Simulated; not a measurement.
Input, command and steps of a relaxation.

```yaml
crystal:
  lattice:
    - [3.284281006, 0.0, 0.0]
    - [-1.642140503, 2.8442707843, 0.0]
    - [0.0, 0.0, 3.3629320143]
  atoms:
    - { symbol: Hf, position: [0.0, 0.0, 0.0] }
    - { symbol: S, position: [0.6666666667, 0.3333333333, 0.5] }
basis:
  ecutwfc: 420
kpoints:
  mp_grid: { grid: [12, 12, 12] }
hamiltonian:
  xc: pbe
scf:
  occupations: { method: gaussian, width: 0.1 }
output:
  forces: true
  stress: true
  eigenvalues: true
relax:
  adjacent_minimum: "off"
  f_tol: 0.01
  max_steps: 30
  cell: { stress_tol: 0.1, fix: [volume] }
```

```bash
dft run input.yaml --threads 1 --pin off --max-ram 2560MiB --backend cpu --events-out ev --progress --plain --runs-dir out
```

The calculation used an electronic-structure code, DFT PBE, scalar-relativistic, plane waves, PAW.

The volume is held at 0.91 times that of the relaxed cell.

Of 4 frames 3 are shown, positions in Å and forces in eV/Å; the SCF threshold varies from step to step. Steps run on the plane waves of an earlier cell, with a Pulay correction in the pressure. The basis is chosen afresh for the last frame, the zero of the energies, and at times for earlier ones too; energy and pressure step there, also at an unchanged geometry.

```xyz
2
Lattice="3.2843 0.0000 0.0000 -1.6421 2.8443 0.0000 0.0000 0.0000 3.3629" Properties=species:S:1:pos:R:3:forces:R:3 pbc="T T T" step=1 free_energy_over_end_meV_per_atom=0.16 pressure_GPa=17.26
Hf    0.0000    0.0000    0.0000    0.0000    0.0000    0.0000
S     1.6421    0.9481    1.6815    0.0000    0.0000    0.0000
2
Lattice="3.2748 0.0000 0.0000 -1.6374 2.8361 0.0000 0.0000 0.0000 3.3824" Properties=species:S:1:pos:R:3:forces:R:3 pbc="T T T" step=2 free_energy_over_end_meV_per_atom=0.07 pressure_GPa=17.09
Hf    0.0000    0.0000    0.0000    0.0000    0.0000    0.0000
S     1.6374    0.9454    1.6912    0.0000    0.0000    0.0000
2
Lattice="3.2786 0.0000 0.0000 -1.6393 2.8393 0.0000 0.0000 0.0000 3.3746" Properties=species:S:1:pos:R:3:forces:R:3 pbc="T T T" step=4 free_energy_over_end_meV_per_atom=0.00 pressure_GPa=17.16
Hf    0.0000    0.0000    0.0000    0.0000    0.0000    0.0000
S     1.6393    0.9464    1.6873    0.0000    0.0000    0.0000
```

It took 32 s on 1 thread of Intel(R) Xeon(R) Processor @ 2.70GHz, with other jobs on the host, peak memory 0.43 GiB.

Spin–orbit coupling is left out, which can shift energies with elements as heavy as these.